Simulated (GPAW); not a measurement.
Here is a GPAW 26.7.0 calculation.

The input run.py:

```python
from ase import Atoms
from ase.calculators.mixing import SumCalculator
from ase.filters import FrechetCellFilter
from ase.io import write
from ase.optimize import BFGS
from dftd3.ase import DFTD3
from gpaw import GPAW, PW

atoms = Atoms(['Si', 'Si', 'Si', 'O', 'O', 'O', 'O', 'O', 'O'],
              cell=[[4.9165578074, 0.0, 0.0],
                    [-2.4582789037, 4.2578639604, 0.0],
                    [0.0, 0.0, 5.4316252501]],
              scaled_positions=[[0.46879823, 0.0, 0.6666666667],
                                [0.53120177, 0.53120177, 0.0],
                                [0.0, 0.46879823, 0.3333333333],
                                [0.73143979, 0.14453836, 0.4521804],
                                [0.85546164, 0.58690143, 0.1188470667],
                                [0.41309857, 0.26856021, 0.7855137333],
                                [0.26856021, 0.41309857, 0.2144862667],
                                [0.58690143, 0.85546164, 0.8811529333],
                                [0.14453836, 0.73143979, 0.5478196]],
              pbc=True)

calc = GPAW(mode=PW(800),
            xc='PBE',
            kpts={'size': (4, 4, 3), 'gamma': True},
            occupations={'name': 'fermi-dirac', 'width': 0.05},
            nbands=43,
            convergence={'density': 1e-05, 'forces': 0.0001},
            maxiter=150,
            txt='gpaw.txt')
atoms.calc = SumCalculator([calc, DFTD3(method='pbe', damping='d3zero')])
opt = BFGS(FrechetCellFilter(atoms), trajectory='relax.traj', logfile='-')
done = opt.run(fmax=0.02, steps=60)
calc.write('gs.gpw')
write('result.traj', atoms)
print('Converged:', done)
print('Cell:', atoms.cell.cellpar().round(4))
print('Volume:', round(atoms.get_volume(), 4))
print(atoms.get_scaled_positions().round(5))
```

Potentials or basis: GPAW PAW data sets (gpaw-data 1.2.1), pw.

Run with:

```console
$ OMP_NUM_THREADS=1 python run.py
```

Q: What does it give for the relaxed cell?

A: a = 4.950 Å, b = 4.950 Å, c = 5.468 Å, α = 90.00°, β = 90.00°, γ = 120.00°.

Q: What does it give for the dispersion energy per atom?

A: -0.098 eV.

Q: Predict the space group after relaxing (to 0.05 Å).

A: P3_221 (No. 154).

Forces on the atoms (eV/Å):
```
Si   0.016  0.000  0.000
Si  -0.008 -0.014  0.000
Si  -0.008  0.013  0.000
O   -0.002 -0.012 -0.001
O    0.012  0.005  0.000
O   -0.010  0.008 -0.001
O    0.011 -0.005  0.001
O   -0.002  0.013  0.000
O   -0.010 -0.008  0.001
```

Caveat: the k mesh is coarse; the real-space grid changes only in steps as the cell moves.

The PBE+D3 cell relaxation behind this (9 atoms in its input) needed 13 min (wall time) on one thread of Arm Neoverse V1. The host was shared, so the time is rough.
